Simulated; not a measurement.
## What DFT gives for ScRu

```
CELL_PARAMETERS angstrom
3.20131 0.00000 0.00000
0.00000 3.20131 0.00000
0.00000 0.00000 3.20131
ATOMIC_POSITIONS crystal
Sc 0.50000 0.50000 0.50000
Ru 0.00000 0.00000 0.00000
```

Level: PBEsol, no spin polarisation; 420 eV; 10×10×10 Γ-centred mesh; fermi-dirac occupations (width 0.1 eV); the program, fixed geometry.

**Stress.** The pressure is -4.5 GPa (compression positive), so with the atoms held at these fractions the cell would first shrink.
**Contacts.** Sc–Ru at 2.77 Å: least valence density 0.25 e/Å³ and ELF 0.16 there. Sc–Sc at 3.20 Å: least valence density 0.13 e/Å³ and ELF 0.18 there. Ru–Ru at 3.20 Å: least valence density 0.23 e/Å³ and ELF 0.41 there. These are pseudo-fields; inside the PAW spheres they differ from the all-electron ones.
**Electronic structure.** It is a metal, with about 2.2 states/eV a cell as the mean within 0.25 eV of the Fermi level, mostly Ru d (60 %) and Sc d (23 %).
**Formation energy.** -0.48 eV an atom against the elements' usual phases (free molecules for gases, crystals otherwise, with no correction for O₂ or N₂), so it is bound against them; other compounds may still compete. Relaxing would lower it.
**Charges.** Bader charges in e: Sc +1.36, Ru -1.36. In the mean Sc gives up most and Ru takes most.

Origin: a database entry at a rescaled volume.

Time and hardware: the run behind this (2 atoms in its input) took 7.3 s (wall time) on one thread (processor not recorded). The program was a development build.
